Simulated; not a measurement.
Bi₂Te₂Se from a database of computed structures, 5 atoms and 78 valence electrons in a cell of about 165 Å³, was run 12 times in a plane-wave code, each time on 4 threads of Arm Neoverse V2 (shared host). The times are single readings and vary with the host's load.

```
                     run  k mesh  irreducible k  cutoff (eV)  plane waves  bands  SCF iterations  wall time  peak host memory (GiB)
  relaxation, PBE-D3(BJ)   6×6×6             32          420         3117     47              44       17 s                    0.66
relaxation, r2SCAN+rVV10   6×6×6             32          500         4201     47              41       63 s                     1.2
              bands, PBE   8×8×8             65          420         3209     44               7       11 s                    0.77
    single point, r2SCAN   8×8×8             65          500         4201     44               7       14 s                     1.1
     single point, HSE06   4×4×4             13          420         3209     44              20    2.1 min                     3.6
   single point, PBE+SOC   8×8×8             65          420         3209     88              12       61 s                       2
      single point, PBE0   4×4×4             13          420         3209     44              21    2.1 min                     3.6
       single point, LDA   8×8×8             65          420         3209     44               7      6.8 s                    0.69
      relaxation, PBE-D4   6×6×6             32          420         3117     47              25       13 s                    0.65
     field response, PBE   6×6×6             68          420         3209     47              15    3.1 min                     2.9
  single point, DDH-PBE0   4×4×4             13          420         3209     44              13    3.8 min                     3.7
   single point, r2SCAN0   4×4×4             13          500         4201     44              21    3.1 min                     4.9
```

The slowest run (single point, DDH-PBE0) took about 30 times as long as the quickest (single point, LDA).

Only the levels marked +SOC include spin-orbit coupling.
